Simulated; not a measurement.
Ti3Nb:

```
Nb Ti
1.0
    -1.97757    1.97757    4.49151
     1.97757   -1.97757    4.49151
     1.97757    1.97757   -4.49151
Nb Ti
1 3
Cartesian
  0.0000 0.0000 0.0000
  0.0000 0.0000 4.4915
  1.9776 0.0000 2.2458
  0.0000 1.9776 2.2458
```

The cell comes from a database or a generator and needn't be the stable form of this composition.

| Quantity | Value |
| --- | --- |
| Program | unnamed code |
| Task | relaxation of cell and atoms |
| Functional | revPBE |
| Potentials or basis | built-in PAW |
| Cutoff | 420 eV (not typed: the program's choice for these potentials) |
| k mesh | 9 × 9 × 9 |
| Occupations | fermi-dirac, width 0.05 eV |
| Spin | no spin polarisation |

At the start: volume 17.57 Å³/atom.

**Question.** How do energy, volume and symmetry change on relaxing?

**Answer.** It ends after 6 steps and the volume is 17.88 Å³/atom (+1.8 %); space group I4/mmm (No. 139, to 0.05 Å).

The path:
```
step  energy change (eV)  largest force (eV/Å)  volume (Å³)
   1              0.0000                0.0000        70.26
   2             -0.0083                0.0000        71.41
   3             -0.0091                0.0000        71.53
   4             -0.0098                0.0000        71.52
   5             -0.0099                0.0000        71.54
   6             -0.0100                0.0000        71.54
```

Final structure:
```yaml
crystal:
  lattice:
    - [-2.00378, 2.00378, 4.45438]
    - [2.00378, -2.00378, 4.45438]
    - [2.00378, 2.00378, -4.45438]
  atoms:
    - { symbol: Nb, position: [0.00000, 0.00000, 0.00000] }
    - { symbol: Ti, position: [0.50000, 0.50000, 0.00000] }
    - { symbol: Ti, position: [0.25000, 0.75000, 0.50000] }
    - { symbol: Ti, position: [0.75000, 0.25000, 0.50000] }
```

Caveat: the plane-wave basis is chosen anew once the cell has moved, so the energies of steps on either side of that aren't comparable; the PAW data sets come from PBE, with cores solved anew for the run's functional, which leaves a small shift of forces and pressure.

Cost: the revPBE cell relaxation behind this (4 atoms in its input) took 32 s of wall time on 2 threads of Intel Xeon Platinum 8259CL (Skylake/Cascade Lake), with a peak memory of 0.54 GiB. Launch command: `dft run input.yaml --threads 2 --pin off --max-ram 5632MiB --backend cpu --events-out ev --progress --plain --runs-dir out`. The host was shared, so the time is rough. The program was a development build.
